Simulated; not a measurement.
Crystal: WO3.

```
W O
1.0
     5.30310    0.00000    0.00000
     0.00000    5.30310    0.00000
     0.00000    0.00000    3.93480
W O
2 6
Direct
  0.00000 0.50000 0.06640
  0.50000 0.00000 0.93360
  0.00000 0.50000 0.50600
  0.50000 0.00000 0.49400
  0.25000 0.25000 0.00000
  0.75000 0.25000 0.00000
  0.75000 0.75000 0.00000
  0.25000 0.75000 0.00000
```

Base run:

| Quantity | Value |
| --- | --- |
| Program | unnamed code |
| Functional | LDA |
| Potentials or basis | built-in PAW |
| Cutoff | 420 eV (not typed: the program's choice for these potentials) |
| k mesh | 5 × 5 × 7 |
| Occupations | fermi-dirac, width 0.05 eV |
| Spin | no spin polarisation |

Its results: band gap on the k mesh 0.52 eV, indirect (least direct gap 0.53 eV); pressure -2.1 GPa; largest force 0.757 eV/Å.

Problem. The run is repeated on the same cell with these changes: functional from LDA to PBEsol. What comes out?

Solution. Band gap on the k mesh 0.57 eV, indirect (least direct gap 0.58 eV); pressure 2.5 GPa; largest force 0.891 eV/Å.

PBEsol binds less tightly than LDA, so the same cell stands under more pressure.

Caveats: spin-orbit coupling is left out, which moves the levels of the heavy elements; the cell was measured hot, at 1200 K; the PAW data sets come from PBE, with cores solved anew for the run's functional, which leaves a small shift of forces and pressure.

Wall-clock times with 8 atoms in the input: PBEsol band structure, 6.5 s; LDA band structure, 9.2 s. They ran on 4 threads of Arm Neoverse V2. Launch command: `dft run input.yaml --threads 4 --pin off --max-ram 11264MiB --backend cpu --events-out ev --progress --plain --runs-dir out`. This isn't a like-for-like benchmark. The hosts were shared, and the program was a development build.
